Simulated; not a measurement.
**AgF: a single-point run**

Aim: a sound single-point run of AgF. The structure is shown as the input types it.

Computed with an electronic-structure code (density functional or hybrid calculation with the settings of its input, plane waves (as first typed), unless a step's input says otherwise).

1 further run of the same task is left out (it didn't finish).

### 1 The structure to begin with

It takes space group Fm-3m (No. 225, cubic). The conventional cell has a = 4.885 Å, b = 4.885 Å, c = 4.885 Å, α = 90.00°, β = 90.00°, γ = 90.00°. Around Ag (site symmetry m-3m) lie 6 F at 2.44 Å. F (site symmetry m-3m) has 6 Ag at 2.44 Å as nearest neighbours.

As a file:

```cif
data_structure
_symmetry_space_group_name_H-M 'Fm-3m'
_symmetry_Int_Tables_number 225
_cell_length_a 4.8852
_cell_length_b 4.8852
_cell_length_c 4.8852
_cell_angle_alpha 90.000
_cell_angle_beta 90.000
_cell_angle_gamma 90.000
_cell_volume 116.59
loop_
_atom_site_label
_atom_site_type_symbol
_atom_site_symmetry_multiplicity
_atom_site_Wyckoff_symbol
_atom_site_fract_x
_atom_site_fract_y
_atom_site_fract_z
_atom_site_occupancy
Ag1 Ag 4 a 0.00000 0.00000 0.00000 1
F1 F 4 b 0.50000 0.00000 0.00000 1
```

### 2 Input and run

input.yaml reads:

```yaml
crystal:
  lattice:
    - [0.0, 2.4426225265, 2.4426225265]
    - [2.4426225265, 0.0, 2.4426225265]
    - [2.4426225265, 2.4426225265, 0.0]
  atoms:
    - { symbol: Ag, position: [0.0, 0.0, 0.0] }
    - { symbol: F, position: [0.5, 0.5, 0.5] }
kpoints:
  mp_grid: { grid: [6, 6, 6] }
hamiltonian:
  xc: r2scan
scf:
  occupations: { method: fermi_dirac, width: 0.02 }
  n_extra_bands: 4
  mixing: { beta: 0.005 }
  max_iter: 78
output:
  forces: true
  stress: true
  eigenvalues: true
```

The run is started by

```
$ dft run input.yaml --threads 4 --pin off --max-ram 3686MiB --backend cpu --events-out ev --progress --plain --runs-dir out
```

**Question.** How will this run end, and is anything wrong with its input?

The run converged and reported no error, with warnings (negative dielectric reading). That alone doesn't make the input a sound one.

In the input, scf.mixing.beta is 0.005. What could go wrong: mixing too weak. Here it converged all the same; such a setting changes the road, not the converged state.

To check: delete scf.mixing.beta (the default then holds).

Cost: of two timed runs behind this (inputs of 2 atoms), the shorter took 0.83 s of wall time and the longer 1.9 s, on 4 threads (processor not recorded). For example: r2SCAN single point, 0.83 s. The program was a development build.
